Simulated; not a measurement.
Runs of the program on TaS2. Symmetry: P-3m1, No. 164, trigonal system. Conventional cell: a = 3.350 Å, b = 3.350 Å, c = 5.860 Å, α = 90.00°, β = 90.00°, γ = 120.00°. Ta (site symmetry -3m) has 6 S at 2.43 Å as nearest neighbours. S (site symmetry 3m) is surrounded by 3 Ta at 2.43 Å.

| task | level | potentials or basis | spin | U | cell | k mesh | cutoff (eV) | smearing | hubbard projectors | double counting | points for each segment of the path | other keys | mesh quality | gap on the mesh (eV) | pressure (GPa) | largest force (eV/Å) |
| --- | --- | --- | --- | --- | --- | --- | --- | --- | --- | --- | --- | --- | --- | --- | --- | --- |
| electrostatic potential | PBEsol0+D3(BJ) | PseudoDojo standard (PBEsol files) | collinear, zero start | - | as given | 5 × 5 × 3 | 789 | methfessel-paxton 0.1 eV | - | - | - | hamiltonian.dispersion = d3bj; scf.algorithm = density_mixing | coarse | none | 1.1 | 0.76 |
| electron localisation function | r2SCANh | built-in PAW | SOC, no magnetisation | - | as given | 6 × 6 × 3 | 500 | methfessel-paxton 0.1 eV | - | - | - | - | coarse | none | (a) | 0.89 |
| single point | HSEsol | built-in PAW | SOC, no magnetisation | - | as given | 5 × 5 × 3 | 420 | fermi-dirac 0.05 eV | - | - | - | scf.lower_state_search = full | coarse | none | (b) | 0.68 |
| electron localisation function | HSE06 | built-in PAW | off | - | as given | 5 × 5 × 3 | 420 | fermi-dirac 0.1 eV | - | - | - | scf.mixing.algorithm = msr1; scf.mixing.beta = 0.05; … | coarse | none | 7.1 | 0.80 |
| single point | LDA | JTH PAW | off | - | as given | 9 × 9 × 5 | 1290 | cold 0.01 eV | - | - | - | - | not flagged | none | 1.5 | 0.80 |
| band structure | HISS | built-in PAW | off | - | as given | 5 × 5 × 3 | 420 | fermi-dirac 0.05 eV | - | - | 4 | - | coarse | none | 5.8 | 0.65 |
| band structure | r2SCAN+D3(BJ)+U | built-in PAW | SOC, no magnetisation | Ta d U = 1 eV | cell strained at random at fixed volume | 7 × 7 × 4 | 500 | tetrahedron | ortho-atomic | amf | 14 | - | not flagged | none | 6.4 | 1.20 |
| single point | revPBE+U | PseudoDojo standard (PBE files) | non-collinear, random start, SOC | Ta d U = 4.5 eV | atoms moved at random, drawn with an rms of 0.02 Å | 7 × 7 × 4 | 789 | methfessel-paxton 0.05 eV | atomic | fll | - | - | not flagged | none | 9.9 | 1.13 |
| band structure | wPBEh+D3(BJ) | PseudoDojo standard (PBE files) | off | - | as given | 5 × 5 × 3 | 789 | methfessel-paxton 0.1 eV | - | - | 4 | - | coarse | none | 4.0 | 1.02 |
| projected density of states | revPBE0 | SPMS NC | off | - | as given | 5 × 5 × 3 | 544 | fermi-dirac 0.1 eV | - | - | - | - | coarse | none | 9.0 | 0.93 |
| projected density of states | revPBE | built-in PAW | off | - | as given | 9 × 9 × 5 | 420 | gaussian 0.05 eV | - | - | - | - | not flagged | none | 11.2 | 1.30 |

Task: Fill in the values left out.

Result: (a) 6.9; (b) 3.8.

Caveats: some runs use coarse meshes; the thresholds are loose for stress (some runs); the PAW data sets come from PBE, with cores solved anew for the run's functional, which leaves a small shift of forces and pressure (some runs); the potentials were made for another functional, which shifts forces and pressure (some runs); the dispersion damping was fitted for another functional or another form of the correction (some runs); the magnetic or orbital state may not be the lowest (some runs); this functional lacks dispersion, which binds the layers, so the pressure and a relaxed spacing across them are unreliable (some runs); spin-orbit coupling is left out, which moves the levels of the heavy elements (some runs).

A k mesh can miss the band edges, and rows without SOC leave out spin-orbit coupling on Ta.

A gap of «none» marks a metal or a gap under the smearing width.

Runs at the PBE level aren't shown here.

Timing: 10 of the runs behind this (inputs of 3 atoms) took 4.1 s to 6.7 min of wall time each (median 57 s), on 2 threads of Arm Neoverse V2. Of these: LDA single point, 5.3 s; HSEsol single point with spin-orbit coupling, 73 s; r2SCAN+D3(BJ)+U band structure with spin-orbit coupling, 77 s; wPBEh+D3(BJ) band structure, 2.3 min; revPBE+U single point with spin-orbit coupling, 6.7 min. Launch command: `dft run input.yaml --threads 2 --pin off --max-ram 5120MiB --backend cpu --events-out ev --progress --plain --runs-dir out`. This isn't a like-for-like benchmark. The hosts were shared, and the program was a development build.
